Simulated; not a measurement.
# NiI2: the cost of one run

Method: DFT, PAW plane waves, r2scan.

The COD entry's cell or inner coordinates are ideal or old and differ from later refinements, so a difference from it is no clean test against experiment.

## 1. The system as given

Symmetry: R-3m, No. 166, trigonal system. The conventional cell has a = 3.892 Å, b = 3.892 Å, c = 19.634 Å, α = 90.00°, β = 90.00°, γ = 120.00°. Around Ni (site symmetry -3m) lie 6 I at 2.78 Å. Around I (site symmetry 3m) lie 3 Ni at 2.78 Å.

Coordinates:

```
CELL_PARAMETERS angstrom
3.89200 2.24705 13.08933
-1.94600 1.12352 6.54467
0.00000 -2.24705 6.54467
ATOMIC_POSITIONS crystal
Ni 0.00000 0.00000 0.00000
I 0.12500 0.25000 0.25000
I 0.37500 0.75000 0.75000
Ni 0.50000 0.00000 0.00000
I 0.62500 0.25000 0.25000
I 0.87500 0.75000 0.75000
```

## 2. A run

Contents of input.yaml:

```yaml
crystal:
  lattice:
    - [3.892, 2.24704725, 13.08933333]
    - [-1.946, 1.12352362, 6.54466667]
    - [0.0, -2.24704725, 6.54466667]
  atoms:
    - { symbol: Ni, position: [0.0, 0.0, 0.0], spin: 2.0 }
    - { symbol: I, position: [0.125, 0.25, 0.25] }
    - { symbol: I, position: [0.375, 0.75, 0.75] }
    - { symbol: Ni, position: [0.5, 0.0, 0.0], spin: 2.0 }
    - { symbol: I, position: [0.625, 0.25, 0.25] }
    - { symbol: I, position: [0.875, 0.75, 0.75] }
  symmetry: { tolerance: 0.0003 }
hamiltonian:
  xc: r2scan
  pseudopotentials: { kind: paw, paw: { folder: soft_1 } }
basis:
  ecutwfc: 500
magnetization:
  spin_polarized: true
scf:
  occupations: { method: fermi_dirac, width: 0.05 }
kpoints:
  mp_grid: { grid: [4, 7, 7], shift: [0, 0, 0] }
output:
  forces: true
  stress: true
  eigenvalues: true
```

Command:

```console
$ dft run input.yaml --threads 2 --pin off --max-ram 5632MiB --backend cpu --events-out ev --progress --plain --runs-dir out
```

Q: Estimate wall time and peak memory on 2 threads of Arm Neoverse V2, shared host.

About 2.5 min, with a peak of 1.6 GiB.
